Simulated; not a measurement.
## O-17 fingerprints of the forms of Li8HfO6

The numbers come from a DFT calculation (r2SCAN, plane waves and PAW, scalar-relativistic, 500 eV cutoff). Q(O-17) = -25.58 mb, I = 5/2. The cells come from the Materials Project (computed, not necessarily observed phases), with the atoms as given. Calculated pressures reach 3 GPa in size and forces 0.2 eV/Å in them. Spin–orbit coupling is left out, which moves gradients at and beside heavy atoms (Hf) by some per cent and at some sites by far more.

Question: Rank the structures by their largest O-17 |C_Q|, smallest first.
A.
Li8HfO6
```cif
data_Li8HfO6
_symmetry_space_group_name_H-M 'R-3:H'
_symmetry_Int_Tables_number 148
_cell_length_a 5.4315
_cell_length_b 5.4315
_cell_length_c 15.2872
_cell_angle_alpha 90.000
_cell_angle_beta 90.000
_cell_angle_gamma 120.000
loop_
_atom_site_label
_atom_site_type_symbol
_atom_site_symmetry_multiplicity
_atom_site_Wyckoff_symbol
_atom_site_fract_x
_atom_site_fract_y
_atom_site_fract_z
Li1 Li 18 f 0.9588 0.6482 0.5451
Li4 Li 6 c 0.0000 0.0000 0.6555
Hf Hf 3 a 0.0000 0.0000 0.0000
O O 18 f 0.9713 0.6492 0.4144
```
B.
Li8HfO6
Space group P6_3cm (No. 185); a = 5.7235, c = 10.9114 Å, γ = 120.00°.

```csv
site,Wyckoff,site symmetry,x,y,z
Li1,6c,..m,0.6779,0.6779,0.2685
Li2,6c,..m,0.5907,0.5907,0.6273
Li5,4b,3..,0.6667,0.3333,0.9073
Hf,2a,3.m,0.0000,0.0000,0.4956
O19,6c,..m,0.6706,0.6706,0.4485
O21,4b,3..,0.6667,0.3333,0.7129
O22,2a,3.m,0.0000,0.0000,0.6766
```

Answer: A (0.647 MHz), B (0.900 MHz).

Timing: of two timed runs behind this (inputs of 15 to 30 atoms), the shorter took 30 s of wall time and the longer 60 s, on one thread of Arm Neoverse V2 or Intel Xeon 6975P-C (Granite Rapids). Launch command: `dft run input.yaml --threads 1 --pin off --max-ram 2560MiB --backend cpu --events-out ev --progress --plain --runs-dir out`. The hosts were shared with other jobs. The program was a development build.
